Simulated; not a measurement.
## Field gradients of KThCuS₃ from run to run

Cell of run 1: a measured structure from the Crystallography Open Database (COD) (listed for 571 K), atoms as given.

```
CELL_PARAMETERS angstrom
2.03815 -6.93200 0.00000
2.03815 6.93200 0.00000
0.00000 0.00000 10.54100
ATOMIC_POSITIONS crystal
K 0.25680 0.74320 0.25000
K 0.74320 0.25680 0.75000
Th 0.00000 0.00000 0.00000
Th 0.00000 0.00000 0.50000
Cu 0.46664 0.53336 0.75000
Cu 0.53336 0.46664 0.25000
S 0.06550 0.93450 0.75000
S 0.93450 0.06550 0.25000
S 0.37281 0.62719 0.93390
S 0.62719 0.37281 0.43390
S 0.62719 0.37281 0.06610
S 0.37281 0.62719 0.56610
```

Sites (sets of like atoms) are named by element and the number of their first atom in this list.

Relaxed positions (PBE, cell held):

```
CELL_PARAMETERS angstrom
2.03815 -6.93200 0.00000
2.03815 6.93200 0.00000
0.00000 0.00000 10.54100
ATOMIC_POSITIONS crystal
K 0.25564 0.74436 0.25000
K 0.74436 0.25564 0.75000
Th 0.00000 0.00000 0.00000
Th 0.00000 0.00000 0.50000
Cu 0.46907 0.53093 0.75000
Cu 0.53093 0.46907 0.25000
S 0.06528 0.93472 0.75000
S 0.93472 0.06528 0.25000
S 0.37380 0.62620 0.93102
S 0.62620 0.37380 0.43102
S 0.62620 0.37380 0.06898
S 0.37380 0.62620 0.56898
```

All runs are DFT with the program (plane waves and PAW, scalar-relativistic unless spin–orbit coupling is named, Γ-centred meshes, Fermi–Dirac smearing where given) in this cell.

Run 1: PBE, atoms as given; 420 eV, 7×7×3 k-points, smearing 0.02 eV.
Run 2: PBE, atoms relaxed; 420 eV, 7×7×3 k-points, smearing 0.02 eV.
Run 3: r2SCAN, at the relaxed atoms; 500 eV, 7×7×3 k-points, smearing 0.02 eV.

| run | Th V_zz (η) | S7 V_zz (η) | S9 V_zz (η) |
| --- | --- | --- | --- |
| 1 | -14.82 (0.78) | 5.72 (0.70) | 6.28 (0.11) |
| 2 | -14.97 (0.98) | 5.93 (0.61) | 6.11 (0.11) |
| 3 | ? | ? | ? |

V_zz in 10²¹ V/m²; 3 of the 5 sets of like atoms are followed.

(1) Estimate the row of run 3.

## Answers

(1) Th: 13.85 (0.99); S7: 5.55 (0.60); S9: 5.71 (0.09). It lies nearest to run 2, from whose tensors on these sites it differs by 1.17 at most (largest principal value of the difference, on Th). Taken one at a time, the positions of the atoms (as given or relaxed) move the tensors on these sites by up to 1.61 (largest principal value of the change, on Th), the functional (r2SCAN with its higher cutoff) by 1.17 (Th). On some sites the largest principal value moves to another axis from run to run, and the sign of V_zz can flip with it. On Th η is near 1, so the change of sign is little more than a relabelling of axes.

Leaving out spin–orbit coupling shifts gradients on Th by tens of per cent.

Cost: 3 timed runs behind this (inputs of 12 atoms) took 57 s to 2.7 min of wall time each, on one thread of Arm Neoverse V2. Launch command: `dft run input.yaml --threads 1 --pin off --max-ram 3072MiB --backend cpu --events-out ev --progress --plain --runs-dir out`. The hosts were shared, and the program was a development build.
